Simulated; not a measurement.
A plane-wave DFT run (scalar-relativistic PAW potentials unless the input names others): input and command.

```yaml
crystal:
  lattice:
    - [0.0, 3.2701247756, 3.2701247756]
    - [3.2701247756, 0.0, 3.2701247756]
    - [3.2701247756, 3.2701247756, 0.0]
  atoms:
    - { symbol: Hg, position: [0.0, 0.0, 0.0] }
    - { symbol: Te, position: [0.25, 0.25, 0.25] }
basis:
  ecutwfc: 420
kpoints:
  mp_grid: { grid: [12, 12, 12] }
hamiltonian:
  xc: pbe
scf:
  occupations: { method: fermi_dirac, width: 1.0 }
  max_iter: 100
output:
  forces: true
  eigenvalues: true
  stress: true
```

```bash
dft run input.yaml --threads 1 --pin off --max-ram 1331MiB --backend cpu --events-out ev --progress --plain --runs-dir out
```

Abridged log:
```
Basis set: ecut = 420 eV, 1363 PW (Γ), exchange–correlation on 64×64×64 points (8 copies of the dense FFT grid, shifted against one another)
Bands: 35, of which v1, the nominal top of the filled ones, is band 18 counted from 1 (17 counted from 0)
Symmetry: 24 space group operations
k-points: 72 of 1728 (time reversal used)
SCF iter   1: F=—  HF=-20794.843889 eV  |F-HF|=—  |Δ(HF+E_count)|=         —  Δρ=5.78e-3  dr2=3.63e-2  ethr=1.77e-3  ⟨swp⟩=7.3  Hψ=11881  notcnv=0
SCF iter   2: F=—  HF=-20794.838784 eV  |F-HF|=—  |Δ(HF+E_count)|=   5.11e-3  Δρ=3.62e-3  dr2=1.66e-2  ethr=1.01e-4  ⟨swp⟩=1.1  Hψ=3101  notcnv=0
SCF iter   3: F=—  HF=-20794.836672 eV  |F-HF|=—  |Δ(HF+E_count)|=   2.11e-3  Δρ=6.20e-4  dr2=3.10e-4  ethr=4.61e-5  ⟨swp⟩=2.0  Hψ=2841  notcnv=0
SCF iter   4: F=—  HF=-20794.837015 eV  |F-HF|=—  |Δ(HF+E_count)|=   3.43e-4  Δρ=6.39e-4  dr2=4.12e-4  ethr=8.62e-7  ⟨swp⟩=2.2  Hψ=3758  notcnv=0
SCF iter   5: F=—  HF=-20794.836898 eV  |F-HF|=—  |Δ(HF+E_count)|=   1.17e-4  Δρ=1.20e-4  dr2=8.83e-6  ethr=8.62e-7  ⟨swp⟩=2.0  Hψ=3114  notcnv=0
SCF iter   6: F=—  HF=-20794.836900 eV  |F-HF|=—  |Δ(HF+E_count)|=   1.50e-6  Δρ=1.80e-5  dr2=1.80e-7  ethr=2.45e-8  ⟨swp⟩=2.1  Hψ=3373  notcnv=0
SCF iter   7: F=-20794.836900 eV  HF=-20794.836900 eV  |F-HF|=2.11e-8  |Δ(HF+E_count)|=   2.49e-7  Δρ=4.07e-6  dr2=2.76e-8  ethr=2.78e-10  ⟨swp⟩=7.6  Hψ=10760  notcnv=0
SCF 1 converged in 7 iterations: F = -20794.836900 eV  dr2 = 2.76e-8
SCF converged after 7 iterations
Free energy (F): -20794.836900 eV
Harris-Foulkes:  -20794.836900 eV  (|F-HF|=2.11e-8)
Internal energy: -20791.930332 eV  (E = F + TS)
E sigma→0 (E₀):  -20793.383616 eV
Entropy (-TS):   -2.906568 eV (-1453.284 meV/atom)
Fermi energy:    8.660438 eV
--- Forces (eV/Å), atoms counted from 1 ---
  atom   1  Hg     0.00000000     0.00000000     0.00000000
  atom   2  Te     0.00000000     0.00000000     0.00000000
--- Stress (GPa, compression-positive) ---
        5.700472       0.000000       0.000000
        0.000000       5.700472       0.000000
        0.000000       0.000000       5.700472
  P = ⅓ Tr σ = 5.7005 GPa (57.005 kbar)
```

Q: Find the fault.

A: The fault is a smearing of electronvolts (scf.occupations: {"method": "gaussian", "width": 0.1} → {"method": "fermi_dirac", "width": 1.0}, the first being the value of the sound run). Setting it back cures it. The run converged all the same, with an energy at zero smearing 173 meV/atom above the reference's, pressure 5.70 GPa, largest force 0.000 eV/Å, no gap on the mesh, so convergence alone doesn't show that an input is right. A reference run on usual settings, whose relaxation ended at this geometry, converged, and the end of its own relaxation has pressure 1.96 GPa, largest force 0.000 eV/Å, no gap on the mesh (its cell was held, or driven to that pressure on purpose).

It took 28 s on 1 thread of Arm Neoverse N1 (shared host), peak memory 0.51 GiB.